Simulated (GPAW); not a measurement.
# CaF2 (P4/mmm) in GPAW: convergence with smearing function

Aim: find how far smearing function must go before the results for CaF2 settle, at PBE. This setting moves, with any that are tied to it; all else stays.

Program: GPAW 26.7.0. These are calculated values, not measurements. Logs are shortened: lines on timing, memory, paths and dates and some standing lists are left out, and cuts for length are marked. The log counts tension as positive stress, the text compression.

**1. The crystal as given**

The structure is tetragonal, space group P4/mmm (No. 123). The conventional cell has a = 3.750 Å, b = 3.750 Å, c = 3.023 Å, α = 90.00°, β = 90.00°, γ = 90.00°. Ca (site symmetry 4/mmm) has 8 F at 2.41 Å as nearest neighbours. Around F (site symmetry mmm) lie 4 Ca at 2.41 Å and 4 F at 2.65 Å.

The cell comes from a database or a generator and needn't be the stable form of this composition.

**2. With smearing function fermi-dirac**

Input file run.py:

```python
from ase.dft.bandgap import bandgap
from ase.io import read, write
from ase.units import GPa
from gpaw import GPAW, PW

atoms = read('POSCAR')

calc = GPAW(mode=PW(800),
            xc='PBE',
            kpts={'size': (6, 6, 7), 'gamma': True},
            occupations={'name': 'fermi-dirac', 'width': 0.1},
            nbands=22,
            convergence={'density': 1e-05, 'energy': 1e-05},
            maxiter=100,
            txt='gpaw.txt')
atoms.calc = calc
energy = atoms.get_potential_energy()
forces = atoms.get_forces()
stress = atoms.get_stress()
calc.write('gs.gpw')
write('result.traj', atoms)
print(f'Energy: {energy:.6f} eV')
print('Forces (eV/A):')
print(forces.round(4))
print('Stress (GPa):', (stress / GPa).round(3))
print('Fermi level:', round(calc.get_fermi_level(), 4), 'eV')
print(f'Gap: {bandgap(calc)[0]:.4f} eV, direct: {bandgap(calc, direct=True)[0]:.4f} eV')
```

Input file POSCAR:

```
CaF2
1.0
    3.7495730000      0.0000000000      0.0000000000
    0.0000000000      3.7495730000      0.0000000000
    0.0000000000      0.0000000000      3.0228940000
Ca F
1 2
Direct
    0.0000000000      0.0000000000      0.5000000000
    0.5000000000      0.0000000000      0.0000000000
    0.0000000000      0.5000000000      0.0000000000
```

Potentials or basis: GPAW PAW data sets (gpaw-data 1.2.1), pw.

The run is started by

```bash
> OMP_NUM_THREADS=1 python run.py
```

gpaw.txt:

```text
__  _  _
 | _ |_)|_||  |
 |__||  | ||/\| - 26.7.0

Input parameters:
  mode=PW(ecut=800.0),
  convergence={'density': 1e-05, 'energy': 1e-05},
  kpts=MonkhorstPack(size=(6, 6, 7), gamma=True),
  maxiter=100,
  nbands=22,
  occupations=Occupations(name='fermi-dirac', width=0.1),
  xc=XC(name='PBE')

Diagonalizing LCAO Hamiltonian
Converting LCAO to pw mode
   .--------.
  /|        |
 * |        |
 | |        |
 Ca.--------.
 |F        /
 *---F----*

Atoms  # Å, Bohr magnetons
|   | symbol |        x |        y |        z |    initial magnetic moments |
|---|--------|----------|----------|----------|-----------------------------|
| 0 |     Ca | 0.000000 | 0.000000 | 1.511447 | ( 0.0000,  0.0000,  0.0000) |
| 1 |      F | 1.874786 | 0.000000 | 0.000000 | ( 0.0000,  0.0000,  0.0000) |
| 2 |      F | 0.000000 | 1.874786 | 0.000000 | ( 0.0000,  0.0000,  0.0000) |

Unit cell  # Å
| periodic |        x |        y |        z |  lengths |    angles |
|----------|----------|----------|----------|----------|-----------|
|      yes | 3.749573 | 0.000000 | 0.000000 | 3.749573 | 90.000000 |
|      yes | 0.000000 | 3.749573 | 0.000000 | 3.749573 | 90.000000 |
|      yes | 0.000000 | 0.000000 | 3.022894 | 3.022894 | 90.000000 |

Number of symmetries: 16
Symmetry operations  # r_c * U_cc + t_c -> r_c
|    | kind |            matrix            |
|----|------|------------------------------|
|  0 |  E   |  1, 0, 0,  0, 1, 0,  0, 0, 1 |
|  1 |  σ   |  1, 0, 0,  0, 1, 0,  0, 0,-1 |
|  2 |  σ   |  1, 0, 0,  0,-1, 0,  0, 0, 1 |
|  3 |  C2  |  1, 0, 0,  0,-1, 0,  0, 0,-1 |
|  4 |  σ   |  0, 1, 0,  1, 0, 0,  0, 0, 1 |
|  5 |  C2  |  0, 1, 0,  1, 0, 0,  0, 0,-1 |
|  6 |  C4  |  0, 1, 0, -1, 0, 0,  0, 0, 1 |
|  7 |  S4  |  0, 1, 0, -1, 0, 0,  0, 0,-1 |
|  8 |  C4  |  0,-1, 0,  1, 0, 0,  0, 0, 1 |
|  9 |  S4  |  0,-1, 0,  1, 0, 0,  0, 0,-1 |
| 10 |  σ   |  0,-1, 0, -1, 0, 0,  0, 0, 1 |
| 11 |  C2  |  0,-1, 0, -1, 0, 0,  0, 0,-1 |
| 12 |  σ   | -1, 0, 0,  0, 1, 0,  0, 0, 1 |
| 13 |  C2  | -1, 0, 0,  0, 1, 0,  0, 0,-1 |
| 14 |  C2  | -1, 0, 0,  0,-1, 0,  0, 0, 1 |
| 15 |  i   | -1, 0, 0,  0,-1, 0,  0, 0,-1 |

BZ-sampling:
  Number of BZ points: 252
  Number of IBZ points: 40

  Monkhorst-Pack size: [6, 6, 7]
  Monkhorst-Pack shift: [0.08333333333333333, 0.08333333333333333, 0.0]

K-points  # in reciprocal-cell coordinates
|     |                                coordinates |     weight |
|-----|--------------------------------------------|------------|
|   0 | (  0.00000000,   0.00000000,   0.00000000) | 0.00396825 |
|   1 | (  0.00000000,   0.00000000,   0.14285714) | 0.00793651 |
|   2 | (  0.00000000,   0.00000000,   0.28571429) | 0.00793651 |
|   3 | (  0.00000000,   0.00000000,   0.42857143) | 0.00793651 |
|   4 | (  0.16666667,   0.00000000,   0.00000000) | 0.01587302 |
|   5 | (  0.16666667,   0.00000000,   0.14285714) | 0.03174603 |
|   6 | (  0.16666667,   0.00000000,   0.28571429) | 0.03174603 |
|   7 | (  0.16666667,   0.00000000,   0.42857143) | 0.03174603 |
|   8 | (  0.16666667,   0.16666667,   0.00000000) | 0.01587302 |
|   9 | (  0.16666667,   0.16666667,   0.14285714) | 0.03174603 |
| ... |                                            |            |
|  39 | (  0.50000000,   0.50000000,   0.42857143) | 0.00793651 |

Plane wave coefficients: 2210
Cutoff: 800.0 eV

Spin-components: 1 (collinear spins)
Bands:           22
Projectors:      15
Spin-degeneracy: 2
Datatype:        complex128

Parallelization:
  kpt:    1
  domain: 1
  band:   1

Density:
  Valence electrons: 24.0
  Components: 1
  Grid points: [25 25 20]
  Charge: 0.0  # |e|

Potential:
  Grid points: [25 25 20]

species:
  Ca:
    name:    Calcium
    Z:       20.0
    valence: 10
    core:    10
    charge:  0.0  # [|e|]
    compensation charges:
      type: gauss
      rc: 0.37  # [Å]
      lmax: 2
    cutoffs:
      filter: 2.10  # [Å]
      core: 1.17  # [Å]
    projectors
    | kind |    occ | energy [eV] | rcut [Å] |
    |------|--------|-------------|----------|
    |   3s |  2.000 |     -47.086 |    1.175 |
    |   4s |  2.000 |      -3.766 |    1.175 |
    |   3p |  6.000 |     -28.008 |    1.154 |
    |    p |        |      -0.797 |    1.154 |
    |    d |        |       0.000 |    0.937 |

    Using partial waves for Ca as LCAO basis

  F:
    name:    Fluorine
    Z:       9.0
    valence: 7
    core:    2
    charge:  0.0  # [|e|]
    compensation charges:
      type: gauss
      rc: 0.20  # [Å]
      lmax: 2
    cutoffs:
      filter: 1.14  # [Å]
      core: 0.74  # [Å]
    projectors
    | kind |    occ | energy [eV] | rcut [Å] |
    |------|--------|-------------|----------|
    |   2s |  2.000 |     -29.898 |    0.635 |
    |   2p |  5.000 |     -11.110 |    0.635 |
    |    s |        |      -2.687 |    0.635 |
    |    p |        |      16.102 |    0.635 |
    |    d |        |       0.000 |    0.635 |

    Using partial waves for F as LCAO basis

Reference energy: -23939.030803  # eV

eigensolver:
  PPCG
  Converge bands: occupied
  niter=2

density mixing:
  MSR1-Mixer
  Pratt-step length: 0.05
  Maximum mixing coefficient: 0.75
  Old densities: 10
  SVD Regularization: 0.005
  Good broyden scale: 1.0
  Trust region scale: 1.0
  Backstep threshold: 4.0
  History deletion threshold: 6.0
  Fourier metric: weight=20.0, sigma=0.015

occupation numbers:
  Fermi-Dirac:
    width: 0.1000  # eV

poisson solver:
  ecut: 6400.0  # eV

xc functional:
  name: PBE with 2 nearest neighbor stencil

convergence criteria:
- Maximum integral of absolute [dens]ity change: 1e-05 electrons / valence electron
- Maximum [total energy] change in last 3 cyles: 1e-05 eV / valence electron
- Maximum integral of absolute [eigenst]ate change: 4e-08 eV^2 / valence electron
maximum number of iterations: 100

SCF iterations
|iter     | |      energy | eigst |  dens |
|---------|-|-------------|-------|-------|
|iter:   1| |  -17.477392 | -0.07 |       |
|iter:   2| |  -17.249454 | -2.11 | -1.12 |
|iter:   3| |  -16.622628 | -0.69 | -1.17 |
|iter:   4| |  -16.634788 | -2.74 | -1.60 |
|iter:   5| |  -16.648218 | -3.28 | -1.89 |
|iter:   6| |  -16.648347 | -5.16 | -2.96 |
|iter:   7| |  -16.648390c| -5.68 | -3.33 |
|iter:   8| |  -16.648391c| -7.34 | -4.08 |
|iter:   9| |  -16.648391c| -7.88c| -4.98 |
|iter:  10| |  -16.648391c| -8.20c| -5.44c|

Converged in 10 steps
Energy contributions relative to reference atoms: (reference = -23939.030803)

Energy contributions:
  Kinetic:          18.094814
  Coulomb:         -16.181985
  Zero:             -0.397257
  External:          0.000000
  Xc:              -18.163963
  Entropy:          -0.000000
  Spinorbit:         0.000000
  ----------------------------
  Free energy:     -16.648391
  Extrapolated:    -16.648391

dipole moment: (-23.563848, -23.563848, -18.044436)  # |e|*Ang

Fermi level: 3.463
Eigenvalues  # (at kpt = [0.000, 0.000, 0.000])
| band index |      eig [eV] | occ [0-2] |
|------------|---------------|-----------|
|          0 |       -36.138 |     2.000 |
|        ... |               |           |
|          4 |       -17.105 |     2.000 |
|          5 |       -16.853 |     2.000 |
|          6 |        -0.926 |     2.000 |
|          7 |        -0.926 |     2.000 |
|          8 |        -0.043 |     2.000 |
|          9 |         0.339 |     2.000 |
[... 8 lines left out ...]
|         18 |        16.845 |     0.000 |
|         19 |        18.592 |     0.000 |
|        ... |               |           |
|         21 |        22.959 |     0.000 |

Gap: 5.167 eV
Transition (v -> c):
  (s=0, k=39, n=11, [0.50, 0.50, 0.43]) -> (s=0, k=0, n=12, [0.00, 0.00, 0.00])
Direct/indirect transitions are different
Direct gap: 5.758 eV
Transition at: (s=0, k=0, n=11, [0.00, 0.00, 0.00])

Forces  # eV/Ang
|        x |        y |       z |
|----------|----------|---------|
|  0.00000 |  0.00000 | 0.00000 |  # Ca   0
| -0.00000 |  0.00000 | 0.00000 |  # F    1
| -0.00000 | -0.00000 | 0.00000 |  # F    2

Stress tensor  # eV/Ang^3
|        x |        y |        z |
|----------|----------|----------|
| 0.008124 | 0.000000 | 0.000000 |
| 0.000000 | 0.008124 | 0.000000 |
| 0.000000 | 0.000000 | 0.008106 |

# Writing to gs.gpw (mode='')
```

Wall time 16 s (1 thread of AMD EPYC 9R45 (Zen 5), shared host); peak memory 0.19 GiB.

What came out:

| Quantity | Value |
| --- | --- |
| Free energy | -16.6484 eV |
| Pressure | -1.3 GPa |
| Band gap on the k mesh | 5.17 eV, indirect (least direct gap 5.76 eV) |

**3. With smearing function gaussian**

run.py, as its differences from that of step 2:

```diff
@@ -10,3 +10,3 @@
             kpts={'size': (6, 6, 7), 'gamma': True},
-            occupations={'name': 'fermi-dirac', 'width': 0.1},
+            occupations={'name': 'methfessel-paxton', 'order': 0, 'width': 0.1},
             nbands=22,
```

POSCAR is that of step 2.

Potentials or basis: GPAW PAW data sets (gpaw-data 1.2.1), pw.

The run is started by

```bash
> OMP_NUM_THREADS=1 python run.py
```

Run time: 15 s. Hardware: 1 thread of AMD EPYC 9R45 (Zen 5), shared host; peak memory 0.19 GiB.

The run converged. Its results:

- Free energy: -16.6484 eV
- Pressure: -1.3 GPa
- Band gap on the k mesh: 5.17 eV, indirect (least direct gap 5.76 eV)

**4. With smearing function marzari-vanderbilt**

run.py, as its differences from that of step 3:

```diff
@@ -10,3 +10,3 @@
             kpts={'size': (6, 6, 7), 'gamma': True},
-            occupations={'name': 'methfessel-paxton', 'order': 0, 'width': 0.1},
+            occupations={'name': 'marzari-vanderbilt', 'width': 0.1},
             nbands=22,
```

POSCAR is that of step 3.

The run is started by

```bash
> OMP_NUM_THREADS=1 python run.py
```

Wall time 17 s (1 thread of AMD EPYC 9R45 (Zen 5), shared host); peak memory 0.19 GiB.

Results (log left out):

```yaml
Free_energy: -16.6484 eV
Pressure: -1.3 GPa
Band_gap_on_the_k_mesh: 5.17 eV, indirect (least direct gap 5.76 eV)
```

**5. With smearing function methfessel-paxton**

run.py, as its differences from that of step 4:

```diff
@@ -10,3 +10,3 @@
             kpts={'size': (6, 6, 7), 'gamma': True},
-            occupations={'name': 'marzari-vanderbilt', 'width': 0.1},
+            occupations={'name': 'methfessel-paxton', 'width': 0.1, 'order': 1},
             nbands=22,
```

POSCAR is that of step 4.

The run is started by

```bash
> OMP_NUM_THREADS=1 python run.py
```

Wall time 16 s (1 thread of AMD EPYC 9R45 (Zen 5), shared host); peak memory 0.19 GiB.

Results (log left out):

```
Free energy            : -16.6484 eV
Pressure               : -1.3 GPa
Band gap on the k mesh : 5.17 eV, indirect (least direct gap 5.76 eV)
```

**6. With smearing function tetrahedron-method**

run.py, as its differences from that of step 5:

```diff
@@ -10,3 +10,3 @@
             kpts={'size': (6, 6, 7), 'gamma': True},
-            occupations={'name': 'methfessel-paxton', 'width': 0.1, 'order': 1},
+            occupations={'name': 'tetrahedron-method'},
             nbands=22,
```

POSCAR is that of step 5.

Potentials or basis: GPAW PAW data sets (gpaw-data 1.2.1), pw.

The run is started by

```bash
> OMP_NUM_THREADS=1 python run.py
```

Wall time 15 s (1 thread of AMD EPYC 9R45 (Zen 5), shared host); peak memory 0.19 GiB.

The run converged. Its results:

```yaml
Free_energy: -16.6484 eV
Pressure: -1.3 GPa
Band_gap_on_the_k_mesh: 5.17 eV, indirect (least direct gap 5.76 eV)
```

**7. With smearing function improved-tetrahedron-method**

run.py, as its differences from that of step 6:

```diff
@@ -10,3 +10,3 @@
             kpts={'size': (6, 6, 7), 'gamma': True},
-            occupations={'name': 'tetrahedron-method'},
+            occupations={'name': 'improved-tetrahedron-method'},
             nbands=22,
```

POSCAR is that of step 6.

The run is started by

```bash
> OMP_NUM_THREADS=1 python run.py
```

Run time: 14 s. Hardware: 1 thread of AMD EPYC 9R45 (Zen 5), shared host; peak memory 0.19 GiB.

Results (log left out):

| Property | Result |
| --- | --- |
| Free energy | -16.6484 eV |
| Pressure | -1.3 GPa |
| Band gap on the k mesh | 5.17 eV, indirect (least direct gap 5.76 eV) |

**8. With smearing function fixed**

run.py, as its differences from that of step 7:

```diff
@@ -10,3 +10,3 @@
             kpts={'size': (6, 6, 7), 'gamma': True},
-            occupations={'name': 'improved-tetrahedron-method'},
+            occupations={'width': 0.0},
             nbands=22,
```

POSCAR is that of step 7.

The run is started by

```bash
> OMP_NUM_THREADS=1 python run.py
```

It took 15 s on 1 thread of AMD EPYC 9R45 (Zen 5), shared host; peak memory 0.19 GiB.

Results (log left out):

```
Free energy            : -16.6484 eV
Pressure               : -1.3 GPa
Band gap on the k mesh : 5.17 eV, indirect (least direct gap 5.76 eV)
```

**9. Summary**

```tsv
smearing function	energy less the tightest run, at zero smearing (meV/atom)	SCF cycles	CPU time (s)	peak memory (GiB)
fermi-dirac	0.00	10	16	0.19
gaussian	0.00	10	15	0.19
marzari-vanderbilt	0.00	10	17	0.19
methfessel-paxton	0.00	10	16	0.19
tetrahedron-method	0.00	10	15	0.19
improved-tetrahedron-method	0.00	10	14	0.19
fixed	0.00	10	15	0.19
```

Against the tightest run, the energy stays within 1 meV/atom from fermi-dirac on. The tightest run that finished is the yardstick and may itself not be fully converged.

Caveats: an odd mesh through Γ misses points on the zone boundary, where band edges often lie.
